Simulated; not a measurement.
Geometry optimisation: input, command and trajectory.

```yaml
crystal:
  lattice:
    - [3.4868388787, 0.0, 0.0]
    - [0.0, 3.4868388787, 0.0]
    - [0.0, 0.0, 7.3648990497]
  atoms:
    - { symbol: Ca, position: [0.0, 0.5, 0.6493130195] }
    - { symbol: Ca, position: [0.5, 0.0, 0.3506869805] }
    - { symbol: Ga, position: [0.0, 0.5, 0.0808741971] }
    - { symbol: Ga, position: [0.5, 0.0, 0.9191258029] }
    - { symbol: "N", position: [0.0, 0.5, 0.3275991567] }
    - { symbol: "N", position: [0.5, 0.0, 0.6724008433] }
basis:
  ecutwfc: 500
kpoints:
  mp_grid: { grid: [10, 10, 6] }
hamiltonian:
  xc: r2scan
scf:
  occupations: { method: gaussian, width: 0.1 }
output:
  forces: true
  stress: true
  eigenvalues: true
relax:
  adjacent_minimum: "off"
  f_tol: 0.01
  max_steps: 30
  cell: { stress_tol: 0.1, fix: [volume] }
```

```bash
dft run input.yaml --threads 1 --pin off --max-ram 2560MiB --backend cpu --events-out ev --progress --plain --runs-dir out
```

Theory: DFT r2SCAN, scalar-relativistic, plane waves, PAW.

The volume is held at 0.94 times that of the relaxed cell.

Of 5 frames 4 are shown, positions in Å and forces in eV/Å; the SCF threshold varies from step to step. Steps run on the plane waves of an earlier cell, with a Pulay correction in the pressure. The basis is chosen afresh for the last frame, the zero of the energies, and at times for earlier ones too; energy and pressure step there, also at an unchanged geometry.

```xyz
6
Lattice="3.4868 0.0000 0.0000 0.0000 3.4868 0.0000 0.0000 0.0000 7.3649" Properties=species:S:1:pos:R:3:forces:R:3 pbc="T T T" step=1 free_energy_over_end_meV_per_atom=0.67 pressure_GPa=6.33
Ca    0.0000    1.7434    4.7821    0.0000    0.0000    0.0455
Ca    1.7434    0.0000    2.5828    0.0000    0.0000   -0.0455
Ga    0.0000    1.7434    0.5956    0.0000    0.0000   -0.2942
Ga    1.7434    0.0000    6.7693    0.0000    0.0000    0.2942
N     0.0000    1.7434    2.4127    0.0000    0.0000    0.2308
N     1.7434    0.0000    4.9522    0.0000    0.0000   -0.2308
6
Lattice="3.4868 0.0000 0.0000 0.0000 3.4868 0.0000 0.0000 0.0000 7.3651" Properties=species:S:1:pos:R:3:forces:R:3 pbc="T T T" step=2 free_energy_over_end_meV_per_atom=0.22 pressure_GPa=6.07
Ca    0.0000    1.7434    4.7894    0.0000    0.0000   -0.0405
Ca    1.7434    0.0000    2.5757    0.0000    0.0000    0.0405
Ga    0.0000    1.7434    0.5877    0.0000    0.0000   -0.1062
Ga    1.7434    0.0000    6.7774    0.0000    0.0000    0.1062
N     0.0000    1.7434    2.4112    0.0000    0.0000    0.1196
N     1.7434    0.0000    4.9539    0.0000    0.0000   -0.1196
6
Lattice="3.4814 0.0000 0.0000 0.0000 3.4814 0.0000 0.0000 0.0000 7.3878" Properties=species:S:1:pos:R:3:forces:R:3 pbc="T T T" step=3 free_energy_over_end_meV_per_atom=0.01 pressure_GPa=5.88
Ca    0.0000    1.7407    4.7985    0.0000    0.0000    0.0076
Ca    1.7407    0.0000    2.5893    0.0000    0.0000   -0.0076
Ga    0.0000    1.7407    0.5886    0.0000    0.0000    0.0010
Ga    1.7407    0.0000    6.7991    0.0000    0.0000   -0.0010
N     0.0000    1.7407    2.4186    0.0000    0.0000    0.0201
N     1.7407    0.0000    4.9691    0.0000    0.0000   -0.0201
6
Lattice="3.4818 0.0000 0.0000 0.0000 3.4818 0.0000 0.0000 0.0000 7.3862" Properties=species:S:1:pos:R:3:forces:R:3 pbc="T T T" step=5 free_energy_over_end_meV_per_atom=0.00 pressure_GPa=5.88
Ca    0.0000    1.7409    4.7986    0.0000    0.0000   -0.0038
Ca    1.7409    0.0000    2.5877    0.0000    0.0000    0.0038
Ga    0.0000    1.7409    0.5896    0.0000    0.0000   -0.0050
Ga    1.7409    0.0000    6.7967    0.0000    0.0000    0.0050
N     0.0000    1.7409    2.4197    0.0000    0.0000    0.0034
N     1.7409    0.0000    4.9666    0.0000    0.0000   -0.0034
```

It took 3.3 min on 1 thread of Arm Neoverse V1 (shared host), peak memory 0.7 GiB.

Spin polarisation was left out, and a magnetic state may lie lower.